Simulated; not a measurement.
Si7Ge: where the heat goes in a short trajectory

Level of theory: DFT PBE, scalar-relativistic, plane waves, PAW. Cutoff 420 eV, shifted (0.5, 0.5, 0.5 steps) 2×2×2 k-points, Fermi–Dirac smearing of 0.039 eV. The mesh is coarse. No spin polarisation.

16 atoms start on the lattice sites below (V = 329.8 Å³, 1.01 times the source cell's; static pressure 0.81 GPa, largest force component 0.06 eV/Å) with velocities drawn for 450 K; constant energy, fixed cell, 52 steps of 1.5 fs.

```xyz
16
Lattice="-5.4836 5.4836 0.0000 0.0000 5.4836 -5.4836 -5.4836 0.0000 -5.4836" Properties=species:S:1:pos:R:3 pbc="T T T"
Si   -4.0983    6.8688   -4.0983
Si   -4.0983    1.3852   -4.0983
Si    0.0000    2.7418   -2.7418
Si   -5.4836    2.7418   -2.7418
Si   -2.7418    2.7418    0.0000
Si   -2.7418    2.7418   -5.4836
Si   -2.7418    5.4836   -2.7418
Si   -2.7418    0.0000   -2.7418
Si   -6.8688    6.8688   -6.8688
Si   -1.3852    1.3852   -1.3852
Si   -6.8688    4.0983   -4.0983
Si   -1.3852    4.0983   -4.0983
Si   -4.0983    4.0983   -6.8688
Si   -4.0983    4.0983   -1.3852
Ge   -5.4836    5.4836   -5.4836
Ge    0.0000    0.0000    0.0000
```

```
t (fs) T (K) kinetic energy (meV/atom) potential energy over the first frame (meV/atom) P with the kinetic part (GPa)
   0.0    450                       54.5                                               0.0                           1.11
   4.5    403                       48.9                                               5.7                           1.15
   9.0    290                       35.2                                              19.4                           1.23
  13.5    167                       20.2                                              34.4                           1.32
  18.0     92                       11.1                                              43.5                           1.35
  22.5     94                       11.3                                              43.3                           1.31
  27.0    158                       19.1                                              35.5                           1.22
  31.5    242                       29.3                                              25.2                           1.11
  36.0    305                       37.0                                              17.6                           1.02
  40.5    323                       39.1                                              15.4                           0.97
  45.0    293                       35.5                                              19.1                           0.97
  49.5    233                       28.3                                              26.4                           1.00
  54.0    174                       21.0                                              33.6                           1.04
  58.5    142                       17.2                                              37.5                           1.06
  63.0    148                       18.0                                              36.7                           1.04
  67.5    181                       21.9                                              32.7                           1.00
  72.0    213                       25.8                                              28.8                           0.95
  76.5    223                       27.0                                              27.6                           0.93
```

T counts 3N − 3 degrees of freedom. Means over every step of the second half, not only the rows shown: T = 214 K, kinetic energy 25.9 meV/atom, potential energy 28.7 meV/atom, P = 0.99 GPa.

**Question.** Does the potential energy follow equipartition for harmonic vibrations?

**Answer.** In a harmonic crystal each vibration holds as much potential as kinetic energy on average, here 25.9 meV/atom. The run has 28.7, a ratio of 1.10. That is near one, as for a crystal vibrating about its sites. At constant energy a start from the lattice sites hands about half of the kinetic energy to the potential, so T should settle near 225 K. So short a run gives a rough mean.

**Question.** Split the rise of pressure into the kinetic part and the rest. Can a thermal Grüneisen parameter be estimated?

**Answer.** The program counts the kinetic part as N k_B T/V = 0.14 GPa. The pressure lies 0.18 GPa over the static one in all, so the forces add 0.04 GPa. For a harmonic mode with ω ∝ V^(−γ) and an amplitude that scales with the cell, the forces add (2γ − 2/3)U/V, which needs no equipartition; when U equals the kinetic energy K, this and the kinetic part 2K/(3V) sum to the Mie–Grüneisen γE_th/V. With U = N × 28.7 meV, γ = 1/3 + V ΔP_forces/(2U) = 0.42, for harmonic vibrations a mean over the modes weighted by their potential energy, for uniform scaling of the cell (in a layered or otherwise anisotropic crystal this differs from γ under hydrostatic pressure). Most solids fall between 1 and 3, and tetrahedral, framework and layered ones often lower; anharmonic motion and pressure swings in a cell of 16 atoms make this value uncertain by tenths or more.

Wall-clock times with 16 atoms in the input: PBE single point, 2.4 s; PBE dynamics run, 76 s. They ran on 4 threads (processor not recorded). Launch command: `dft run input.yaml --threads 4 --pin off --max-ram 5120MiB --backend cpu --events-out ev --progress --plain --runs-dir out`. Each time covers all that its run computed. The program was a development build.
